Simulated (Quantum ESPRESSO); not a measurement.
# ZrSe2 (P-3m1) in Quantum ESPRESSO: settings compared

One crystal, ZrSe2, is run at these levels: PBE, LDA, r2SCAN; tasks: band structure.

Program: Quantum ESPRESSO 7.5. These are calculated values, not measurements. Logs are shortened: lines on timing, memory, paths and dates and some standing lists are left out, and cuts for length are marked.

**Experimental background.**

From “Stress-Tuned Optical Transitions in Layered 1T-MX2 (M= Hf, Zr, Sn; X= S, Se) Crystals”, 2022, arxiv:2210.12074, for a bulk crystal of ZrSe2: band gap 1.2 eV (indirect).

The results are compared with them further down.

### 1 The structure

The structure is trigonal, space group P-3m1 (No. 164). Conventional cell: a = 3.798 Å, b = 3.798 Å, c = 6.192 Å, α = 90.00°, β = 90.00°, γ = 120.00°. Zr (site symmetry -3m) has 6 Se at 2.68 Å as nearest neighbours. Se (site symmetry 3m) is surrounded by 3 Zr at 2.68 Å.

### 2 Band structure, PBE

Input file pw.in:

```
&CONTROL
  calculation = 'scf'
  prefix = 'pwscf'
  outdir = './tmp'
  pseudo_dir = './pseudo'
  tprnfor = .true.
  tstress = .true.
  disk_io = 'low'
/
&SYSTEM
  ibrav = 0
  nat = 3
  ntyp = 2
  ecutwfc = 86
  nbnd = 31
  occupations = 'smearing'
  smearing = 'fd'
  degauss = 0.00367493
/
&ELECTRONS
  conv_thr = 6d-10
  electron_maxstep = 120
  mixing_beta = 0.5
/
ATOMIC_SPECIES
Zr    91.2240 Zr.upf
Se    78.9710 Se.upf
CELL_PARAMETERS angstrom
   3.7980000000    0.0000000000    0.0000000000
  -1.8990000000    3.2891644836    0.0000000000
   0.0000000000    0.0000000000    6.1920000000
ATOMIC_POSITIONS crystal
Zr     0.0000000000    0.0000000000    0.0000000000
Se     0.6666666667    0.3333333333    0.7500000000
Se     0.3333333333    0.6666666667    0.2500000000
K_POINTS automatic
8 8 5 0 0 0
```

Input file pp_density.in:

```
&INPUTPP
  prefix = 'pwscf'
  outdir = './tmp'
  filplot = 'density.dat'
  plot_num = 0
/
&PLOT
  nfile = 1
  filepp(1) = 'density.dat'
  iflag = 3
  output_format = 6
  fileout = 'density.cube'
/
```

Input file pp_potential.in:

```
&INPUTPP
  prefix = 'pwscf'
  outdir = './tmp'
  filplot = 'potential.dat'
  plot_num = 11
/
&PLOT
  nfile = 1
  filepp(1) = 'potential.dat'
  iflag = 3
  output_format = 6
  fileout = 'potential.cube'
/
```

Input file pp_elf.in:

```
&INPUTPP
  prefix = 'pwscf'
  outdir = './tmp'
  filplot = 'elf.dat'
  plot_num = 8
/
&PLOT
  nfile = 1
  filepp(1) = 'elf.dat'
  iflag = 3
  output_format = 6
  fileout = 'elf.cube'
/
```

Input file bands.in:

```
&CONTROL
  calculation = 'bands'
  prefix = 'pwscf'
  outdir = './tmp'
  pseudo_dir = './pseudo'
  disk_io = 'low'
  verbosity = 'high'
/
&SYSTEM
  ibrav = 0
  nat = 3
  ntyp = 2
  ecutwfc = 86
  nbnd = 31
  occupations = 'smearing'
  smearing = 'fd'
  degauss = 0.00367493
/
&ELECTRONS
  conv_thr = 1d-08
  electron_maxstep = 120
  mixing_beta = 0.5
  diago_full_acc = .true.
/
ATOMIC_SPECIES
Zr    91.2240 Zr.upf
Se    78.9710 Se.upf
CELL_PARAMETERS angstrom
   3.7980000000    0.0000000000    0.0000000000
  -1.8990000000    3.2891644836    0.0000000000
   0.0000000000    0.0000000000    6.1920000000
ATOMIC_POSITIONS crystal
Zr     0.0000000000    0.0000000000    0.0000000000
Se     0.6666666667    0.3333333333    0.7500000000
Se     0.3333333333    0.6666666667    0.2500000000
K_POINTS crystal
60
 0.0000000000  0.0000000000  0.0000000000 1
 0.0625000000  0.0000000000  0.0000000000 1
 0.1250000000  0.0000000000  0.0000000000 1
 0.1875000000  0.0000000000  0.0000000000 1
 0.2500000000  0.0000000000  0.0000000000 1
 0.3125000000  0.0000000000  0.0000000000 1
 0.3750000000  0.0000000000  0.0000000000 1
 0.4375000000  0.0000000000  0.0000000000 1
 0.5000000000  0.0000000000  0.0000000000 1
 0.4583333333  0.0833333333  0.0000000000 1
 0.4166666667  0.1666666667  0.0000000000 1
 0.3750000000  0.2500000000  0.0000000000 1
 0.3333333333  0.3333333333  0.0000000000 1
 0.2962962963  0.2962962963  0.0000000000 1
 0.2592592593  0.2592592593  0.0000000000 1
 0.2222222222  0.2222222222  0.0000000000 1
 0.1851851852  0.1851851852  0.0000000000 1
 0.1481481481  0.1481481481  0.0000000000 1
 0.1111111111  0.1111111111  0.0000000000 1
 0.0740740741  0.0740740741  0.0000000000 1
 0.0370370370  0.0370370370  0.0000000000 1
 0.0000000000  0.0000000000  0.0000000000 1
 0.0000000000  0.0000000000  0.1250000000 1
 0.0000000000  0.0000000000  0.2500000000 1
 0.0000000000  0.0000000000  0.3750000000 1
 0.0000000000  0.0000000000  0.5000000000 1
 0.0625000000  0.0000000000  0.5000000000 1
 0.1250000000  0.0000000000  0.5000000000 1
 0.1875000000  0.0000000000  0.5000000000 1
 0.2500000000  0.0000000000  0.5000000000 1
 0.3125000000  0.0000000000  0.5000000000 1
 0.3750000000  0.0000000000  0.5000000000 1
 0.4375000000  0.0000000000  0.5000000000 1
 0.5000000000  0.0000000000  0.5000000000 1
 0.4666666667  0.0666666667  0.5000000000 1
 0.4333333333  0.1333333333  0.5000000000 1
 0.4000000000  0.2000000000  0.5000000000 1
 0.3666666667  0.2666666667  0.5000000000 1
 0.3333333333  0.3333333333  0.5000000000 1
 0.3000000000  0.3000000000  0.5000000000 1
 0.2666666667  0.2666666667  0.5000000000 1
 0.2333333333  0.2333333333  0.5000000000 1
 0.2000000000  0.2000000000  0.5000000000 1
 0.1666666667  0.1666666667  0.5000000000 1
 0.1333333333  0.1333333333  0.5000000000 1
 0.1000000000  0.1000000000  0.5000000000 1
 0.0666666667  0.0666666667  0.5000000000 1
 0.0333333333  0.0333333333  0.5000000000 1
 0.0000000000  0.0000000000  0.5000000000 1
 0.5000000000  0.0000000000  0.5000000000 1
 0.5000000000  0.0000000000  0.4000000000 1
 0.5000000000  0.0000000000  0.3000000000 1
 0.5000000000  0.0000000000  0.2000000000 1
 0.5000000000  0.0000000000  0.1000000000 1
 0.5000000000  0.0000000000  0.0000000000 1
 0.3333333333  0.3333333333  0.0000000000 1
 0.3333333333  0.3333333333  0.1250000000 1
 0.3333333333  0.3333333333  0.2500000000 1
 0.3333333333  0.3333333333  0.3750000000 1
 0.3333333333  0.3333333333  0.5000000000 1
```

Potentials or basis: PseudoDojo 0.4.1 SR PBE standard.

Run with:

```bash
$ OMP_NUM_THREADS=1 pw.x -in pw.in > pw.out
$ OMP_NUM_THREADS=1 pp.x -in pp_density.in > pp_density.out
$ OMP_NUM_THREADS=1 pp.x -in pp_potential.in > pp_potential.out
$ OMP_NUM_THREADS=1 pp.x -in pp_elf.in > pp_elf.out
$ OMP_NUM_THREADS=1 pw.x -in bands.in > bands.out
```

pw.out:

```text
This program is part of the open-source Quantum ESPRESSO suite
     for quantum simulation of materials; please cite
         "P. Giannozzi et al., J. Phys.:Condens. Matter 21 395502 (2009);
         "P. Giannozzi et al., J. Phys.:Condens. Matter 29 465901 (2017);
         "P. Giannozzi et al., J. Chem. Phys. 152 154105 (2020);
     in publications or presentations arising from this work. More details at

     Message from routine setup:
     using ibrav=0 with symmetry is DISCOURAGED, use correct ibrav instead

     G-vector sticks info
     --------------------
     sticks:   dense  smooth     PW     G-vecs:    dense   smooth      PW
     Sum        1225    1225    349                56217    56217    8497

     Using Slab Decomposition

     bravais-lattice index     =            0
     lattice parameter (alat)  =       7.1772  a.u.
     unit-cell volume          =     521.9971 (a.u.)^3
     number of atoms/cell      =            3
     number of atomic types    =            2
     number of electrons       =        44.00
     number of Kohn-Sham states=           31
     kinetic-energy cutoff     =      86.0000  Ry
     charge density cutoff     =     344.0000  Ry
     scf convergence threshold =      6.0E-10
     mixing beta               =       0.5000
     number of iterations used =            8  plain     mixing
     Exchange-correlation= PBE
                           (   1   4   3   4   0   0   0)

     celldm(1)=   7.177180  celldm(2)=   0.000000  celldm(3)=   0.000000
     celldm(4)=   0.000000  celldm(5)=   0.000000  celldm(6)=   0.000000

     crystal axes: (cart. coord. in units of alat)
               a(1) = (   1.000000   0.000000   0.000000 )
               a(2) = (  -0.500000   0.866025   0.000000 )
               a(3) = (   0.000000   0.000000   1.630332 )

     reciprocal axes: (cart. coord. in units 2 pi/alat)
               b(1) = (  1.000000  0.577350 -0.000000 )
               b(2) = (  0.000000  1.154701  0.000000 )
               b(3) = (  0.000000 -0.000000  0.613372 )

     PseudoPot. # 1 for Zr read from file:
     Zr.upf
     Pseudo is Norm-conserving + core correction, Zval = 12.0
     Generated using ONCVPSP code by D. R. Hamann
     Using radial grid of 1622 points,  6 beta functions with:
                l(1) =   0
                l(2) =   0
                l(3) =   1
                l(4) =   1
                l(5) =   2
                l(6) =   2

     PseudoPot. # 2 for Se read from file:
     Se.upf
     Pseudo is Norm-conserving + core correction, Zval = 16.0
     Generated using ONCVPSP code by D. R. Hamann
     Using radial grid of 1214 points,  6 beta functions with:
                l(1) =   0
                l(2) =   0
                l(3) =   1
                l(4) =   1
                l(5) =   2
                l(6) =   2

     atomic species   valence    mass     pseudopotential
     Zr               12.00    91.22400     Zr( 1.00)
     Se               16.00    78.97100     Se( 1.00)

     12 Sym. Ops., with inversion, found

   Cartesian axes

     site n.     atom                  positions (alat units)
         1        Zr     tau(   1) = (   0.0000000   0.0000000   0.0000000  )
         2        Se     tau(   2) = (   0.5000000   0.2886751   1.2227488  )
         3        Se     tau(   3) = (  -0.0000000   0.5773503   0.4075829  )

     number of k points=    40  Fermi-Dirac smearing, width (Ry)=  0.0037
                       cart. coord. in units 2pi/alat
        k(    1) = (   0.0000000   0.0000000   0.0000000), wk =   0.0062500
        k(    2) = (   0.0000000   0.0000000   0.1226744), wk =   0.0125000
        k(    3) = (   0.0000000   0.0000000   0.2453488), wk =   0.0125000
        k(    4) = (   0.0000000   0.1443376   0.0000000), wk =   0.0375000
        k(    5) = (   0.0000000   0.1443376   0.1226744), wk =   0.0375000
        k(    6) = (   0.0000000   0.1443376   0.2453488), wk =   0.0375000
[... 32 lines left out ...]
        k(   39) = (  -0.1250000   0.5051815  -0.1226744), wk =   0.0750000
        k(   40) = (  -0.1250000   0.5051815  -0.2453488), wk =   0.0750000

     Dense  grid:    56217 G-vectors     FFT dimensions: (  45,  45,  72)

     Initial potential from superposition of free atoms

     starting charge      43.9975, renormalised to      44.0000
     Starting wfcs are   28 randomized atomic wfcs +    3 random wfcs

     Self-consistent Calculation

     iteration #  1     ecut=    86.00 Ry     beta= 0.50
     Davidson diagonalization with overlap
     ethr =  1.00E-02,  avg # of iterations =  6.1

     Threshold (ethr) on eigenvalues was too large:
     Diagonalizing with lowered threshold

     Davidson diagonalization with overlap
     ethr =  2.61E-04,  avg # of iterations =  1.9

     total energy              =    -586.45653582 Ry
     estimated scf accuracy    <       0.11686313 Ry

     iteration #  2     ecut=    86.00 Ry     beta= 0.50
     Davidson diagonalization with overlap
     ethr =  2.66E-04,  avg # of iterations =  2.2
[... 50 lines left out ...]
     total energy              =    -586.48250080 Ry
     estimated scf accuracy    <          2.2E-09 Ry

     iteration # 10     ecut=    86.00 Ry     beta= 0.50
     Davidson diagonalization with overlap
     ethr =  4.92E-12,  avg # of iterations =  2.0

     End of self-consistent calculation

          k = 0.0000 0.0000 0.0000 (  7043 PWs)   bands (ev):

   -40.3924 -37.8797 -37.8797 -37.8796 -37.8796 -37.8699 -37.8699 -37.8695
   -37.8695 -37.8655 -37.8653 -18.4438 -18.3335 -18.3335  -4.1287  -2.8731
     4.4221   6.3596   6.3596   9.0359   9.0359   9.0950  10.1403  10.1403
    10.6749  13.4230  13.4230  13.8331  14.1567  18.0664  18.0664

          k = 0.0000 0.0000 0.1227 (  7031 PWs)   bands (ev):

   -40.3924 -37.8798 -37.8798 -37.8795 -37.8795 -37.8699 -37.8699 -37.8695
   -37.8695 -37.8655 -37.8653 -18.4439 -18.3335 -18.3335  -4.0581  -2.9826
     4.7008   6.3753   6.3753   8.3750   8.9779   8.9779  10.1311  10.1311
    10.9006  13.5531  13.5531  14.2655  14.4426  18.1444  18.1444
[... 64 lines left out ...]
          k = 0.0000 0.4330 0.2453 (  7022 PWs)   bands (ev):

   -40.3843 -37.8797 -37.8794 -37.8793 -37.8774 -37.8698 -37.8697 -37.8696
   -37.8694 -37.8652 -37.8651 -18.4915 -18.4053 -18.3674  -3.2888  -2.8900
     4.7229   5.3703   6.4714   6.7337   7.9983   8.1986   9.5749  11.5334
    11.9224  13.4717  13.4785  14.7570  15.2833  17.6714  19.4830

          k = 0.0000-0.5774 0.0000 (  7020 PWs)   bands (ev):

   -40.3829 -37.8797 -37.8795 -37.8790 -37.8770 -37.8698 -37.8697 -37.8696
   -37.8693 -37.8651 -37.8650 -18.5178 -18.3987 -18.3732  -3.1436  -2.8785
     4.5002   6.1565   6.4258   6.5832   6.9623   7.7272   9.6639  11.6023
    11.9422  13.9435  14.1505  15.0025  16.2709  17.5936  17.8814

          k = 0.0000-0.5774 0.1227 (  7026 PWs)   bands (ev):

   -40.3829 -37.8797 -37.8795 -37.8791 -37.8770 -37.8698 -37.8697 -37.8696
   -37.8693 -37.8651 -37.8650 -18.5178 -18.3987 -18.3732  -3.1815  -2.8337
     4.4710   5.7914   6.5161   6.5441   7.3957   7.8398   9.6246  11.6009
    11.9376  13.9356  14.0390  14.6956  15.8563  17.7412  18.2980

          k = 0.0000-0.5774 0.2453 (  7016 PWs)   bands (ev):

   -40.3829 -37.8798 -37.8794 -37.8792 -37.8769 -37.8698 -37.8697 -37.8696
   -37.8694 -37.8651 -37.8650 -18.5178 -18.3988 -18.3732  -3.2277  -2.7763
     4.4132   5.5320   6.4254   6.5710   8.0067   8.0077   9.4992  11.5980
    11.9286  13.6298  14.0966  14.5058  15.4149  16.6370  19.0789

          k = 0.1250 0.2165 0.0000 (  7055 PWs)   bands (ev):

   -40.3887 -37.8798 -37.8795 -37.8795 -37.8786 -37.8699 -37.8698 -37.8695
   -37.8695 -37.8654 -37.8652 -18.4264 -18.4043 -18.3523  -3.7400  -2.9152
     5.0257   5.9549   6.4456   6.9723   7.7820   8.7492  10.3497  10.8531
    11.3677  12.9929  13.3970  15.9593  16.4803  17.6169  18.3843
[... 134 lines left out ...]
          k = 0.0000 0.4330-0.2453 (  7022 PWs)   bands (ev):

   -40.3843 -37.8798 -37.8795 -37.8792 -37.8773 -37.8699 -37.8697 -37.8695
   -37.8694 -37.8652 -37.8651 -18.4915 -18.4053 -18.3674  -3.2089  -2.9836
     4.8185   5.4851   6.5146   6.7975   7.6637   7.9101   9.6683  11.5434
    11.7509  13.6080  14.0306  14.7659  15.9308  17.0339  19.5617

          k =-0.1250 0.3608-0.1227 (  7025 PWs)   bands (ev):

   -40.3853 -37.8797 -37.8795 -37.8792 -37.8776 -37.8699 -37.8697 -37.8695
   -37.8694 -37.8652 -37.8651 -18.4625 -18.4107 -18.3729  -3.2895  -3.0244
     5.4026   5.6225   6.2068   6.7552   7.2041   7.8343  10.3711  11.0369
    11.7924  13.1596  14.0200  16.0744  17.2789  17.8628  17.9781

          k =-0.1250 0.3608-0.2453 (  7033 PWs)   bands (ev):

   -40.3853 -37.8797 -37.8796 -37.8793 -37.8776 -37.8699 -37.8697 -37.8695
   -37.8695 -37.8652 -37.8651 -18.4625 -18.4108 -18.3729  -3.1829  -3.1332
     5.1965   5.4540   6.5478   6.8781   7.2891   7.8804  10.3126  11.0221
    11.8490  13.1624  13.5408  16.0036  16.7447  17.6795  18.3206

          k =-0.1250 0.5052-0.1227 (  7021 PWs)   bands (ev):

   -40.3829 -37.8797 -37.8795 -37.8791 -37.8769 -37.8698 -37.8697 -37.8695
   -37.8693 -37.8651 -37.8650 -18.5028 -18.3992 -18.3882  -3.0959  -2.9291
     4.7543   5.7436   6.5083   6.6415   7.0816   7.3609  10.2152  11.4452
    11.8113  13.3933  14.2867  15.3770  16.5987  17.5260  18.0913

          k =-0.1250 0.5052-0.2453 (  7026 PWs)   bands (ev):

   -40.3829 -37.8797 -37.8794 -37.8792 -37.8769 -37.8698 -37.8697 -37.8695
   -37.8694 -37.8651 -37.8650 -18.5027 -18.3993 -18.3882  -3.1537  -2.8632
     4.6883   5.4907   6.4561   6.7048   7.3186   7.7297  10.0515  11.4517
    11.7945  13.3138  14.5389  14.8951  16.0147  17.2010  18.6122

     the Fermi energy is     9.2819 ev

!    total energy              =    -586.48250080 Ry
     estimated scf accuracy    <          1.5E-11 Ry
     smearing contrib. (-TS)   =      -0.00002917 Ry
     internal energy E=F+TS    =    -586.48247164 Ry

     The total energy is F=E-TS. E is the sum of the following terms:
     one-electron contribution =    -323.38614096 Ry
     hartree contribution      =     171.57773178 Ry
     xc contribution           =    -116.91726845 Ry
     ewald contribution        =    -317.75679400 Ry

     convergence has been achieved in  10 iterations

     Forces acting on atoms (cartesian axes, Ry/au):

     atom    1 type  1   force =     0.00000000    0.00000000    0.00000000
     atom    2 type  2   force =     0.00000000    0.00000000   -0.01119565
     atom    3 type  2   force =     0.00000000    0.00000000    0.01119565

     Total force =     0.015833     Total SCF correction =     0.000025

     Computing stress (Cartesian axis) and pressure

          total   stress  (Ry/bohr**3)                   (kbar)     P=       19.66
   0.00009580  -0.00000000   0.00000000           14.09       -0.00        0.00
  -0.00000000   0.00009580   0.00000000           -0.00       14.09        0.00
   0.00000000   0.00000000   0.00020929            0.00        0.00       30.79

=------------------------------------------------------------------------------=
   JOB DONE.
=------------------------------------------------------------------------------=
```

Run time: 3.5 min. Hardware: 1 thread of Intel Xeon Platinum 8488C (Sapphire Rapids), shared host; peak memory 0.26 GiB.

Results:

```
Free energy             : -7979.5009 eV
Pressure                : 2.0 GPa
Largest force           : 0.288 eV/Å
Band gap on the k mesh  : 0.40 eV, indirect (least direct gap 1.05 eV)
Band gap along the path : 0.36 eV, indirect (least direct gap 1.05 eV)
```

Forces on the atoms (eV/Å):
```
Zr   0.000  0.000  0.000
Se   0.000  0.000 -0.288
Se   0.000  0.000  0.288
```

Levels at the corners of the path, in eV from the valence-band top:
| point | band 19 | band 20 | band 21 | band 22 | band 23 | band 24 | band 25 | band 26 |
| --- | --- | --- | --- | --- | --- | --- | --- | --- |
| Γ | -2.74 | -0.06 | -0.06 | -0.01 | 1.04 | 1.04 | 1.57 | 4.32 |
| M | -2.67 | -2.52 | -2.14 | -1.37 | 0.56 | 2.50 | 2.84 | 4.84 |
| K | -3.56 | -2.32 | -2.32 | -1.76 | 1.68 | 2.59 | 2.59 | 4.07 |
| Γ | -2.74 | -0.06 | -0.06 | -0.01 | 1.04 | 1.04 | 1.57 | 4.32 |
| A | -2.69 | -2.06 | -0.23 | -0.23 | 1.01 | 1.01 | 1.96 | 4.71 |
| L | -2.69 | -2.53 | -1.07 | -0.99 | 0.36 | 2.50 | 2.83 | 4.48 |
| H | -3.37 | -2.37 | -2.01 | -2.01 | 1.75 | 2.20 | 2.20 | 4.86 |
| A | -2.69 | -2.06 | -0.23 | -0.23 | 1.01 | 1.01 | 1.96 | 4.71 |
| L | -2.69 | -2.53 | -1.07 | -0.99 | 0.36 | 2.50 | 2.83 | 4.48 |
| M | -2.67 | -2.52 | -2.14 | -1.37 | 0.56 | 2.50 | 2.84 | 4.84 |
| K | -3.56 | -2.32 | -2.32 | -1.76 | 1.68 | 2.59 | 2.59 | 4.07 |
| H | -3.37 | -2.37 | -2.01 | -2.01 | 1.75 | 2.20 | 2.20 | 4.86 |

Caveat: this functional lacks dispersion, which binds the layers, so the pressure and a relaxed spacing across them are unreliable.

[end of part 1 of 4]
